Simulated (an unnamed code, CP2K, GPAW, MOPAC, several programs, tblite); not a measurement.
# ScCuO2 from cheap methods to r2SCAN

Aim: run ScCuO2 through methods of unlike cost and see what each gets.

Program: MOPAC, tblite, CP2K, the unnamed code, GPAW (versions at each run). Level of theory: no spin polarisation, static lattice; gaps from single points on the cell relaxed beforehand with r²SCAN. These are calculated values, not measurements.

4 further runs of the same task are left out: 1 that didn't finish, 3 set aside as unsound or not needed.

## (1) The structure to begin with

It takes space group P6_3/mmc (No. 194, hexagonal). Conventional cell: a = 3.216 Å, b = 3.216 Å, c = 11.351 Å, α = 90.00°, β = 90.00°, γ = 120.00°. Sc (site symmetry -3m) has 6 O at 2.12 Å in its first shell of neighbours. Cu (site symmetry -6m2) is surrounded by 2 O at 1.82 Å. O (site symmetry 3m) has 1 Cu at 1.82 Å and 3 Sc at 2.12 Å in its first shell of neighbours.

As a file:

```xyz
8
Lattice="3.2163 0.0000 0.0000 -1.6082 2.7854 0.0000 0.0000 0.0000 11.3506" Properties=species:S:1:pos:R:3 pbc="T T T"
Sc    0.0000    0.0000    5.6753
Sc    0.0000    0.0000    0.0000
Cu    0.0000    1.8570    2.8376
Cu    1.6082    0.9285    8.5129
O     0.0000    1.8570    1.0163
O     1.6082    0.9285    6.6916
O     0.0000    1.8570    4.6589
O     1.6082    0.9285   10.3342
```

**Question.** The methods are PM6, PM7, GFN1-xTB (tblite), GFN2-xTB (tblite), PBE/DZVP, PBE/SZV, coarse PBE, GLLB-SC, PBE, r2SCAN. What gap does r2SCAN give on this cell, and which other methods (full PBE left aside) come nearest to r2SCAN and farthest in gap, volume and bulk modulus?

| quantity | value |
| --- | --- |
| r2SCAN | gap 2.57 eV, 12.71 Å³/atom, B₀ 157 GPa |
| gap: nearest and farthest of the other methods | coarse PBE (-0.07 eV), GFN2-xTB (tblite) (-2.44 eV) |
| volume: nearest and farthest of the other methods | PBE/SZV (+2.7 %), GFN1-xTB (tblite) (+4.0 %) |
| bulk modulus: nearest and farthest of the other methods | PBE/SZV (-2 %), GFN1-xTB (tblite) (-70 %) |

For the gap, of the 8 methods compared (full PBE left aside), coarse PBE comes nearest to r2SCAN and GFN2-xTB (tblite) is farthest. For the volume, of the 3 methods compared (full PBE left aside), PBE/SZV comes nearest to r2SCAN and GFN1-xTB (tblite) is farthest. Among the 3 methods compared for the bulk modulus (full PBE left aside), PBE/SZV is nearest to r2SCAN and GFN1-xTB (tblite) farthest. A minimal basis or a coarse cutoff and mesh shifts results by its own error, so closeness to r2SCAN can be chance. Cluster runs see only the k-points that fold onto the zone centre, so their gaps can miss the band edges. GLLB-SC is compared with its derivative discontinuity added. No volume is given for PM6, PM7, GFN2-xTB (tblite), coarse PBE, which can hide a larger miss. CPU times: 3.5 s (coarse PBE); r2SCAN (28 s). r2SCAN is a yardstick, not the truth: it usually gives gaps below the measured ones.

Hardware for the timed runs behind this: 1 to 2 threads of Arm Neoverse V2. The hosts were shared, and the unnamed code was a development build.
